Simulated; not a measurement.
CdTe, DFT, PBEsol, all-electron LAPW, scalar-relativistic, run on 2 threads of Arm Neoverse V1 on a shared host.

The cell is the one relaxed in the Materials Project (mp-1492), not relaxed further here; entries there can be hypothetical. The listed cell was then made from it by scaling, straining or moving an atom.

Command: `dft run input.yaml --threads 2 --pin off --max-ram 8192MiB --backend cpu --events-out ev --progress --plain --runs-dir out`

```yaml
crystal:
  lattice:
    - [4.6246684451, 0.0231233422, 0.0231233422]
    - [-2.2923088208, 3.9935186864, 0.0084637307]
    - [0.05249988, 0.05249988, 10.499976]
  atoms:
    - { symbol: Cd, position: [0.0, 0.493627, 0.6666666667] }
    - { symbol: Cd, position: [0.506373, 0.506373, 0.0] }
    - { symbol: Cd, position: [0.493627, 0.0, 0.3333333333] }
    - { symbol: Te, position: [0.0, 0.497123, 0.1666666667] }
    - { symbol: Te, position: [0.502877, 0.502877, 0.5] }
    - { symbol: Te, position: [0.497123, 0.0, 0.8333333333] }
kpoints:
  mp_grid: { grid: [9, 9, 4] }
  band_path:
    path:
      - [0.0, 0.0, 0.0]
      - [0.0, -0.5, 0.0]
      - [0.0, 0.0, 0.5]
      - [0.0, 0.0, 0.0]
      - [-0.5, 0.0, 0.0]
      - [-0.5, 0.5, -0.5]
      - [0.0, 0.0, 0.0]
      - [-0.5, 0.0, -0.5]
      - [-0.5, 0.5, 0.0]
    npoints: 5
scf:
  occupations: { method: fermi_dirac, width: 0.03 }
hamiltonian:
  xc: pbesol
  pseudopotentials: { kind: all_electron, lapw: { basis_error: 0.0005 } }
output:
  forces: true
  stress: true
  eigenvalues: true
```

(1) How large is the problem that the program sets up?

(2) Estimate the wall time and the peak memory.

Results:

(1) 163 irreducible k-points, 1763 plane waves at Γ, 80 bands.

(2) 15 min of wall time for 11 SCF iterations, with a peak of 2.9 GiB. Times on shared machines scatter by tens of per cent.
